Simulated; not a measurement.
**ZrO2: a one-atom displacement scan**

This session takes ZrO2 and sets out to map the energy as atom 1 (Zr) is pushed off its site.

The COD entry's cell or inner coordinates are ideal or old and differ from later refinements, so a difference from it is no clean test against experiment.

Computed with an electronic-structure code (DFT r2SCAN, scalar-relativistic, plane waves, PAW, unless a step's input says otherwise).

2 further runs of the same task are left out: 2 set aside as unsound or not needed.

## (1) The structure to begin with

It takes space group Fm-3m (No. 225, cubic). The conventional cell has a = 5.089 Å, b = 5.089 Å, c = 5.089 Å, α = 90.00°, β = 90.00°, γ = 90.00°. Zr (site symmetry m-3m) has 8 O at 2.20 Å as nearest neighbours. O (site symmetry -43m) is surrounded by 4 Zr at 2.20 Å.

As a file:

```cif
data_structure
_symmetry_space_group_name_H-M 'P 1'
_symmetry_Int_Tables_number 1
_cell_length_a 5.0894
_cell_length_b 5.0894
_cell_length_c 5.0894
_cell_angle_alpha 90.000
_cell_angle_beta 90.000
_cell_angle_gamma 90.000
_cell_volume 131.83
loop_
_atom_site_label
_atom_site_type_symbol
_atom_site_fract_x
_atom_site_fract_y
_atom_site_fract_z
_atom_site_occupancy
Zr1 Zr 0.00000 0.00000 0.00000 1
Zr2 Zr 0.50000 0.50000 0.00000 1
Zr3 Zr 0.50000 0.00000 0.50000 1
Zr4 Zr 0.00000 0.50000 0.50000 1
O1 O 0.25000 0.25000 0.25000 1
O2 O 0.75000 0.75000 0.25000 1
O3 O 0.75000 0.25000 0.75000 1
O4 O 0.25000 0.75000 0.75000 1
O5 O 0.75000 0.75000 0.75000 1
O6 O 0.25000 0.25000 0.75000 1
O7 O 0.25000 0.75000 0.25000 1
O8 O 0.75000 0.25000 0.25000 1
```

It is built from the cell relaxed beforehand with the same method (10.99 Å³/atom).

## (2) The undisturbed cell

input.yaml

```yaml
crystal:
  lattice:
    - [5.0894359798, 0.0, 0.0]
    - [0.0, -5.0894359798, 0.0]
    - [0.0, 0.0, -5.0894359798]
  atoms:
    - { symbol: Zr, position: [0.0, 0.0, 0.0] }
    - { symbol: Zr, position: [0.5, 0.5, 0.0] }
    - { symbol: Zr, position: [0.5, 0.0, 0.5] }
    - { symbol: Zr, position: [0.0, 0.5, 0.5] }
    - { symbol: O, position: [0.25, 0.25, 0.25] }
    - { symbol: O, position: [0.75, 0.75, 0.25] }
    - { symbol: O, position: [0.75, 0.25, 0.75] }
    - { symbol: O, position: [0.25, 0.75, 0.75] }
    - { symbol: O, position: [0.75, 0.75, 0.75] }
    - { symbol: O, position: [0.25, 0.25, 0.75] }
    - { symbol: O, position: [0.25, 0.75, 0.25] }
    - { symbol: O, position: [0.75, 0.25, 0.25] }
basis:
  ecutwfc: 500
kpoints:
  mp_grid: { grid: [6, 6, 6] }
hamiltonian:
  xc: r2scan
scf:
  occupations: { method: gaussian, width: 0.05 }
output:
  forces: true
  stress: true
  eigenvalues: true
  write_density: true
  write_potential: true
  elf: true
  volumetric_format: npy
```

Started as:

```sh
dft run input.yaml --threads 1 --pin off --max-ram 2560MiB --backend cpu --events-out ev --progress --plain --runs-dir out
```

Log, shortened:

```text
Warning: RAYON_NUM_THREADS=1 ignored (pool sized by the plan → 1); use --threads N
[...]
Pseudopotentials: kind: paw
Pseudopotential: Zr, paw, valence charge 12, recommended cutoff 500 eV (meta_gga), Zr.paw
Pseudopotential: O, paw, valence charge 6, recommended cutoff 500 eV (meta_gga), O.paw
Functional definition: r2SCAN
[...]
Crystal: 12 atoms, lattice volume = 131.828 Å³
Basis set: ecut = 500 eV, 3407 PW (Γ), exchange–correlation on 160×160×160 points (64 copies of the dense FFT grid, shifted against one another)
Bands: 60, of which v1, the nominal top of the filled ones, is band 48 counted from 1 (47 counted from 0)
Symmetry: 192 space group operations
Space group: Fm-3m (ITA 225), of the structure as read, at distance tolerance 5.1e-5 Å
k-points: 20 of 216
[...]
SCF iter   1: F=—  HF=-21351.975034 eV  |F-HF|=—  |Δ(HF+E_count)|=         —  Δρ=1.63e-2  dr2=4.30e-1  dr2_τ=7.75e-1  ethr=1.77e-3  ⟨swp⟩=6.2  Hψ=4395  notcnv=0
[...]
SCF iter   7: F=-21352.237592 eV  HF=-21352.237592 eV  |F-HF|=7.20e-10  |Δ(HF+E_count)|=   9.91e-8  Δρ=2.00e-6  dr2=6.05e-9  dr2_τ=4.33e-10  ethr=1.04e-10  ⟨swp⟩=15.2  Hψ=8119  notcnv=0
[...]
SCF converged after 7 iterations
Free energy (F): -21352.237592 eV
[...]
E sigma→0 (E₀):  -21352.237592 eV
Fermi energy:    13.786708 eV
[...]
--- Forces (eV/Å), atoms counted from 1 ---
  atom   1  Zr     0.00000000     0.00000000     0.00000000
  atom   2  Zr     0.00000000     0.00000000     0.00000000
  atom   3  Zr     0.00000000     0.00000000     0.00000000
  atom   4  Zr     0.00000000     0.00000000     0.00000000
  atom   5  O     -0.00000000     0.00000000     0.00000000
  atom   6  O      0.00000000     0.00000000    -0.00000000
  atom   7  O     -0.00000000    -0.00000000     0.00000000
  atom   8  O     -0.00000000     0.00000000     0.00000000
[...]
--- Stress (GPa, compression-positive) ---
       -0.016534       0.000000      -0.000000
       -0.000000      -0.016534      -0.000000
        0.000000      -0.000000      -0.016534
  P = ⅓ Tr σ = -0.0165 GPa (-0.165 kbar)
--- Band table (eV; the first three rows and the last of 20) ---
[...]
```

Run time: 61 s. Hardware: 1 thread of Intel Xeon at 2.50GHz (Skylake/Cascade Lake), shared host; peak memory 0.74 GiB.

Density in a lattice plane of the grid's cell (edges 5.09 and 5.09 Å, at 0.250 of the third edge), which holds O.

Ten even steps from '0' (0.13 e/Å³) to '9' (7.09 e/Å³):
```
000000000000000000000000
000001110000000001110000
000013331000000013331000
000146864100000146864100
000258985200000258985200
000146864100000146864100
000013331000000013331000
000001110000000001110000
000000000000000000000000
000000000000000000000000
000000000000000000000000
000001110000000001110000
000013331000000013331000
000146864100000146864100
000258985200000258985200
000146864100000146864100
000013331000000013331000
000001110000000001110000
000000000000000000000000
000000000000000000000000
```
Columns run along the first of these edges and rows up along the second, over one cell in 24 and 20 even steps from the bottom left corner. Atoms in the plane (fractional): O at (0.25, 0.25), O at (0.75, 0.75), O at (0.25, 0.75), O at (0.75, 0.25).

ELF in the same plane.

Ten even steps from '0' (0.04) to '9' (0.81):
```
000123332100000123332100
002578887520002578887520
015899999851015899999851
027998789972027998789972
027996469972027996469972
027998789972027998789972
015899999851015899999851
002578887520002578887520
000123332100000123332100
000000000000000000000000
000123332100000123332100
002578887520002578887520
015899999851015899999851
027998789972027998789972
027996469972027996469972
027998789972027998789972
015899999851015899999851
002578887520002578887520
000123332100000123332100
000000000000000000000000
```
Columns run along the first of these edges and rows up along the second, over one cell in 24 and 20 even steps from the bottom left corner. Atoms in the plane (fractional): O at (0.25, 0.25), O at (0.75, 0.75), O at (0.25, 0.75), O at (0.75, 0.25).

Both are smooth fields of the valence electrons: close to the nuclei they are not physical.

The highest ELF values outside the cores: 0.83 in the shell around O, 0.6 Å from O.

The cell is repeated 4 times, 12 atoms in all. The reference gives a free energy of -21352.2376 eV, pressure -0.02 GPa, largest force 0.000 eV/Å and gap on the mesh 3.89 eV.

## (3) The scan: a one-atom displacement scan

Atom 1 (Zr) is moved by x along the Cartesian unit vector (-0.707, 0.707, 0.000); the cell and all other atoms stay fixed. Forces below are components along that vector, summed over the moved atoms. In a periodic cell its images move with it.

## (4) x = -0.200 Å

input.yaml: that of step 2 with these lines changed.

```diff
@@ -6,3 +6,3 @@
   atoms:
-    - { symbol: Zr, position: [0.0, 0.0, 0.0] }
+    - { symbol: Zr, position: [0.0277872355, 0.0277872355, 0.0] }
     - { symbol: Zr, position: [0.5, 0.5, 0.0] }
@@ -30,5 +30 @@
   eigenvalues: true
-  write_density: true
-  write_potential: true
-  elf: true
-  volumetric_format: npy
```

Started as:

```sh
dft run input.yaml --threads 1 --pin off --max-ram 2560MiB --backend cpu --events-out ev --progress --plain --runs-dir out
```

Log, shortened:

```text
Warning: RAYON_NUM_THREADS=1 ignored (pool sized by the plan → 1); use --threads N
[...]
[... 4 set-up lines as earlier in the session ...]
[...]
Crystal: 12 atoms, lattice volume = 131.828 Å³
Basis set: ecut = 500 eV, 3407 PW (Γ), exchange–correlation on 160×160×160 points (64 copies of the dense FFT grid, shifted against one another)
Bands: 60, of which v1, the nominal top of the filled ones, is band 48 counted from 1 (47 counted from 0)
Symmetry: 4 space group operations
Space group: Amm2 (ITA 38), of the structure as read, at distance tolerance 5.1e-5 Å
k-points: 52 of 216 (time reversal used)
[...]
SCF converged after 8 iterations
Free energy (F): -21351.921262 eV
[...]
E sigma→0 (E₀):  -21351.921262 eV
Fermi energy:    13.924959 eV
[...]
--- Forces (eV/Å), atoms counted from 1 ---
  atom   1  Zr    -2.37594466     2.37594466     0.00000000
  atom   2  Zr     1.34189118    -1.34189118     0.00000000
  atom   3  Zr     1.32268501     1.28870123     0.00000000
  atom   4  Zr    -1.28870123    -1.32268501     0.00000000
  atom   5  O      0.37545051    -0.37545051    -0.28916632
  atom   6  O     -0.07110177     0.07110177    -0.13330733
  atom   7  O      0.11448185    -0.08116294    -0.02300222
  atom   8  O      0.08116294    -0.11448185    -0.02300222
[...]
--- Stress (GPa, compression-positive) ---
        1.155420      -1.251087       0.000000
       -1.251087       1.155420       0.000000
        0.000000       0.000000       1.596540
  P = ⅓ Tr σ = 1.3025 GPa (13.025 kbar)
--- Band table (eV; the first three rows and the last of 52) ---
[...]
```

It took 2.8 min on 1 thread of Intel Xeon at 2.50GHz (Skylake/Cascade Lake), shared host; peak memory 0.8 GiB.

## (5) x = 0.160 Å

input.yaml: that of step 4 with these lines changed.

```diff
@@ -6,3 +6,3 @@
   atoms:
-    - { symbol: Zr, position: [0.0277872355, 0.0277872355, 0.0] }
+    - { symbol: Zr, position: [-0.0222297884, -0.0222297884, 0.0] }
     - { symbol: Zr, position: [0.5, 0.5, 0.0] }
```

Started as:

```sh
dft run input.yaml --threads 1 --pin off --max-ram 2560MiB --backend cpu --events-out ev --progress --plain --runs-dir out
```

Log, shortened:

```text
Warning: RAYON_NUM_THREADS=1 ignored (pool sized by the plan → 1); use --threads N
[...]
[... 4 set-up lines as earlier in the session ...]
[...]
Crystal: 12 atoms, lattice volume = 131.828 Å³
Basis set: ecut = 500 eV, 3407 PW (Γ), exchange–correlation on 160×160×160 points (64 copies of the dense FFT grid, shifted against one another)
Bands: 60, of which v1, the nominal top of the filled ones, is band 48 counted from 1 (47 counted from 0)
[... 2 set-up lines as earlier in the session ...]
k-points: 52 of 216 (time reversal used)
[...]
SCF converged after 8 iterations
Free energy (F): -21352.039709 eV
[...]
E sigma→0 (E₀):  -21352.039709 eV
Fermi energy:    13.882844 eV
[...]
--- Forces (eV/Å), atoms counted from 1 ---
  atom   1  Zr     1.82141957    -1.82141957     0.00000000
  atom   2  Zr    -1.07187922     1.07187922     0.00000000
  atom   3  Zr    -1.06214465    -1.03573902     0.00000000
  atom   4  Zr     1.03573902     1.06214465     0.00000000
  atom   5  O      0.03765600    -0.03765600    -0.09234881
  atom   6  O     -0.24639112     0.24639112    -0.17217862
  atom   7  O     -0.06480880     0.08799035    -0.01545163
  atom   8  O     -0.08799035     0.06480880    -0.01545163
[...]
--- Stress (GPa, compression-positive) ---
        0.732740      -0.808707       0.000000
       -0.808707       0.732740       0.000000
        0.000000       0.000000       0.994444
  P = ⅓ Tr σ = 0.8200 GPa (8.200 kbar)
--- Band table (eV; the first three rows and the last of 52) ---
[...]
```

Run time: 2.6 min. Hardware: 1 thread of Intel Xeon at 2.50GHz (Skylake/Cascade Lake), shared host; peak memory 0.8 GiB.

## (6) At x = -0.120 Å

input.yaml: that of step 5 with these lines changed.

```diff
@@ -6,3 +6,3 @@
   atoms:
-    - { symbol: Zr, position: [-0.0222297884, -0.0222297884, 0.0] }
+    - { symbol: Zr, position: [0.0166723413, 0.0166723413, 0.0] }
     - { symbol: Zr, position: [0.5, 0.5, 0.0] }
```

Started as:

```sh
dft run input.yaml --threads 1 --pin off --max-ram 2560MiB --backend cpu --events-out ev --progress --plain --runs-dir out
```

Log, shortened:

```text
Warning: RAYON_NUM_THREADS=1 ignored (pool sized by the plan → 1); use --threads N
[...]
[... 4 set-up lines as earlier in the session ...]
[...]
Crystal: 12 atoms, lattice volume = 131.828 Å³
Basis set: ecut = 500 eV, 3407 PW (Γ), exchange–correlation on 160×160×160 points (64 copies of the dense FFT grid, shifted against one another)
Bands: 60, of which v1, the nominal top of the filled ones, is band 48 counted from 1 (47 counted from 0)
[... 2 set-up lines as earlier in the session ...]
k-points: 52 of 216 (time reversal used)
[...]
SCF converged after 8 iterations
Free energy (F): -21352.128310 eV
[...]
E sigma→0 (E₀):  -21352.128310 eV
Fermi energy:    13.844580 eV
[...]
--- Forces (eV/Å), atoms counted from 1 ---
  atom   1  Zr    -1.31882207     1.31882207     0.00000000
  atom   2  Zr     0.80310974    -0.80310974     0.00000000
  atom   3  Zr     0.79903758     0.77971593     0.00000000
  atom   4  Zr    -0.77971593    -0.79903758     0.00000000
  atom   5  O      0.14747503    -0.14747503    -0.08998208
  atom   6  O     -0.01151891     0.01151891    -0.05623666
  atom   7  O      0.06305547    -0.04915971    -0.00902530
  atom   8  O      0.04915971    -0.06305547    -0.00902530
[...]
--- Stress (GPa, compression-positive) ---
        0.404558      -0.458562       0.000000
       -0.458562       0.404558       0.000000
        0.000000       0.000000       0.542753
  P = ⅓ Tr σ = 0.4506 GPa (4.506 kbar)
--- Band table (eV; the first three rows and the last of 52) ---
[...]
```

Run time: 2.8 min. Hardware: 1 thread of Intel Xeon at 2.50GHz (Skylake/Cascade Lake), shared host; peak memory 0.8 GiB.

## (7) Point x = 0.080 Å

input.yaml: that of step 6 with these lines changed.

```diff
@@ -6,3 +6,3 @@
   atoms:
-    - { symbol: Zr, position: [0.0166723413, 0.0166723413, 0.0] }
+    - { symbol: Zr, position: [-0.0111148942, -0.0111148942, 0.0] }
     - { symbol: Zr, position: [0.5, 0.5, 0.0] }
```

Started as:

```sh
dft run input.yaml --threads 1 --pin off --max-ram 2560MiB --backend cpu --events-out ev --progress --plain --runs-dir out
```

Log, shortened:

```text
Warning: RAYON_NUM_THREADS=1 ignored (pool sized by the plan → 1); use --threads N
[...]
[... 4 set-up lines as earlier in the session ...]
[...]
Crystal: 12 atoms, lattice volume = 131.828 Å³
Basis set: ecut = 500 eV, 3407 PW (Γ), exchange–correlation on 160×160×160 points (64 copies of the dense FFT grid, shifted against one another)
Bands: 60, of which v1, the nominal top of the filled ones, is band 48 counted from 1 (47 counted from 0)
[... 2 set-up lines as earlier in the session ...]
k-points: 52 of 216 (time reversal used)
[...]
SCF converged after 8 iterations
Free energy (F): -21352.189672 eV
[...]
E sigma→0 (E₀):  -21352.189672 eV
Fermi energy:    13.813674 eV
[...]
--- Forces (eV/Å), atoms counted from 1 ---
  atom   1  Zr     0.85635359    -0.85635359     0.00000000
  atom   2  Zr    -0.53509034     0.53509034     0.00000000
  atom   3  Zr    -0.53389176    -0.52125002     0.00000000
  atom   4  Zr     0.52125002     0.53389176     0.00000000
  atom   5  O     -0.00514657     0.00514657    -0.02705090
  atom   6  O     -0.07555898     0.07555898    -0.03711365
  atom   7  O     -0.03356652     0.04002593    -0.00412105
  atom   8  O     -0.04002593     0.03356652    -0.00412105
[...]
--- Stress (GPa, compression-positive) ---
        0.170429      -0.205014       0.000000
       -0.205014       0.170429       0.000000
        0.000000       0.000000       0.228988
  P = ⅓ Tr σ = 0.1899 GPa (1.899 kbar)
--- Band table (eV; the first three rows and the last of 52) ---
[...]
```

It took 2.6 min on 1 thread of Intel Xeon at 2.50GHz (Skylake/Cascade Lake), shared host; peak memory 0.8 GiB.

## (8) Results of the scan

Collected from the runs (energy zero: the undisturbed cell):

```csv
x (Å),ΔE (meV/cell),force on the moved atoms (eV/Å),pressure (GPa),gap on the mesh (eV)
-0.200,316.3,3.360,1.3,3.60
-0.120,109.3,1.865,0.5,3.77
0.000,0.0,0.000,0.0,3.89
0.080,47.9,-1.211,0.2,3.83
0.160,197.9,-2.576,0.8,3.69
```

## (9) Results

| quantity | value |
| --- | --- |
| force constant along x, from the points at -0.120, 0 and 0.080 Å | 15.30 eV/Å² |

**Reading.** The restoring force grows by 15.30 eV/Å per Å near the site; for the mass of Zr against a rigid frame that is a vibration of about 214 cm⁻¹. The step of 0.12 Å is wide, so anharmonic terms mix in. No sampled point lies below the undisturbed cell. The gap on the mesh stays between 3.60 and 3.89 eV.
